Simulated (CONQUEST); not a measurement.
## SbAs under changes of volume

One of the cells (25.347 Å³/atom); the others are scaled copies at fixed shape and fractional positions:

```
Sb As
1.0
     4.02550    0.00000    0.00000
     0.00000    6.97237    0.00000
     0.00000    0.00000   10.83700
Sb As
6 6
Direct
  0.00000 0.00000 0.50000
  0.00000 0.33333 0.16667
  0.00000 0.66667 0.83333
  0.50000 0.16667 0.83333
  0.50000 0.50000 0.50000
  0.50000 0.83333 0.16667
  0.00000 0.00000 0.00000
  0.00000 0.33333 0.66667
  0.00000 0.66667 0.33333
  0.50000 0.16667 0.33333
  0.50000 0.50000 0.00000
  0.50000 0.83333 0.66667
```

Measurements of this composition are mostly on another form, of space group No. 160.

```yaml
Program: CONQUEST 1.3
Functional: PBE
Potentials_or_basis: PseudoDojo NC PBE, DZP, grid of 40 × 72 × 108 points
k_mesh: 7 × 4 × 3
Occupations: fermi-dirac, width 0.05 eV
Spin: no spin polarisation
```

| volume (Å³/atom) | energy over the lowest point (meV/atom) | pressure (GPa) |
| --- | --- | --- |
| 23.826 | 20.58 | 4.7 |
| 24.333 | 8.52 | 2.9 |
| 24.840 | 1.97 | 1.3 |
| 25.347 | 0.00 | 0.0 |
| 25.854 | 2.09 | -1.3 |
| 26.361 | ? | ? |
| 26.868 | 17.17 | -3.4 |

Question: What does the run at 26.361 Å³/atom give?

Answer: Energy over the lowest point 7.81 meV/atom; pressure -2.4 GPa.

Worked out: A Birch-Murnaghan fit of order 3 (a polynomial in V^(-2/3)) to the other rows has its minimum at 25.32 Å³/atom with B0 = V·E''(V) = 66 GPa and B' = 5.0 at fixed shape and positions, which overstates the stiffness. It gives 8.02 meV/atom at 26.361 Å³/atom, against the run's 7.81, and -dE/dV = -2.4 GPa, against -2.4.

Energies are extrapolated to zero smearing.

Caveats: the basis of atomic orbitals isn't converged, which shifts pressures, moduli and gaps.

Cost: 7 timed runs behind this (PBE equation of state) needed 2 to 2.2 min of wall time each (median 2.1 min), on one thread of Intel Xeon Platinum 8488C (Sapphire Rapids). Launch command: `OMP_NUM_THREADS=1 Conquest`. The hosts were shared, so the times are rough.
